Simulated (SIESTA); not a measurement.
Runs of SIESTA 5.4.2 on MgSe. Symmetry: Fm-3m, No. 225, cubic system. The conventional cell has a = 5.451 Å, b = 5.451 Å, c = 5.451 Å, α = 90.00°, β = 90.00°, γ = 90.00°. Se (site symmetry m-3m) has 6 Mg at 2.73 Å as nearest neighbours. Around Mg (site symmetry m-3m) lie 6 Se at 2.73 Å. 

```tsv
task	level	potentials or basis	spin	cell	k mesh	force tolerance	stress tolerance (GPa)	displacement	optimiser	broadening (eV)	grid cutoff	energy shift	other keys	gap on the mesh (eV)	pressure (GPa)	moment (μB)	relaxed volume (Å³/atom)
band structure	PW91	unnamed code (PBE files), DZP (energy shift 0.002 Ry)	off	as given	8 × 8 × 8	-	-	-	-	-	800 Ry	0.002 Ry	-	2.00	(a)	-	-
single point	PBEJsJrLO	PseudoDojo 0.4 standard (PBE files), DZP (energy shift 0.003 Ry)	non-collinear, random start	as given	6 × 6 × 6	-	-	-	-	-	800 Ry	0.003 Ry	shift = 0.003	1.99	-	0.00	-
relaxation of cell and atoms	RPBE	PseudoDojo 0.4 standard (PBE files, fully relativistic), DZP (energy shift 0.002 Ry)	non-collinear, ferromagnetic start, SOC	relaxed	6 × 6 × 6	0.01 eV/Å	0.05	-	-	-	1200 Ry	0.002 Ry	-	1.75	0.0	0.00	22.32
phonons	RPBE	PseudoDojo 0.4 standard (PBE files, fully relativistic), DZP (energy shift 0.002 Ry)	non-collinear, ferromagnetic start, SOC	relaxed by the run before	6 × 6 × 6	-	-	0.04 bohr	-	-	1200 Ry	0.002 Ry	-	-	-	0.00	-
relaxation of cell and atoms	SOGGA	SPMS 1.0 NC or PseudoDojo by element (PBE files), TZP (energy shift 0.02 Ry)	off	relaxed from: cell strained at random at fixed volume	8 × 8 × 8	0.04 eV/Å	-	-	CG	-	800 Ry	0.02 Ry	-	1.79	0.0	-	19.17
density of states	SOGGA	PseudoDojo 0.4 standard (PBEsol files), SZP (energy shift 0.002 Ry)	off	as given	8 × 8 × 8	-	-	-	-	0.1 eV	800 Ry	0.002 Ry	-	(b)	3.3	-	-
band structure	vdW-DF-C09	PseudoDojo 0.4 standard (PBE files, fully relativistic), TZP (energy shift 0.002 Ry)	non-collinear, ferromagnetic start, SOC	atoms moved at random, drawn with an rms of 0.15 Å	6 × 6 × 6	-	-	-	-	-	800 Ry	0.002 Ry	-	1.82	2.7	0.00	-
```

Alike in all rows: smearing fermi-dirac 0.05 eV.

Task: Estimate the missing entries.

Result: (a) 5.3; (b) 1.71.

Caveats: the potentials were made for another functional, which shifts forces and pressure; the basis of atomic orbitals isn't converged, which shifts pressures, moduli and gaps; semicore shells carry a single zeta, which can move pressures by several GPa and volumes by a few percent (some runs); with moments that point in different directions the gradient correction is approximate, so stress is left out (some runs); the volume moved by +10 % from the deposited cell, more than functionals usually miss (some runs); no splitting of longitudinal and transverse optical modes (some runs).

A k mesh can miss the band edges, and rows without SOC leave out spin-orbit coupling on Se.

Runs at the PBE level aren't shown here.

Cost: 7 timed runs behind this took 17 s to 15 min of wall time each (median 83 s), on one thread of Arm Neoverse V1 or Arm Neoverse V2. For example: PW91 band structure (2 atoms), 23 s; PBEJsJrLO single point (2 atoms), 52 s; SOGGA cell relaxation (2 atoms), 83 s; vdW-DF-C09 band structure with spin-orbit coupling (2 atoms), 1.7 min; RPBE cell relaxation with spin-orbit coupling (2 atoms), 5.5 min; RPBE phonon run with spin-orbit coupling, 15 min. This isn't a like-for-like benchmark. The hosts were shared with other jobs, which can slow a run.
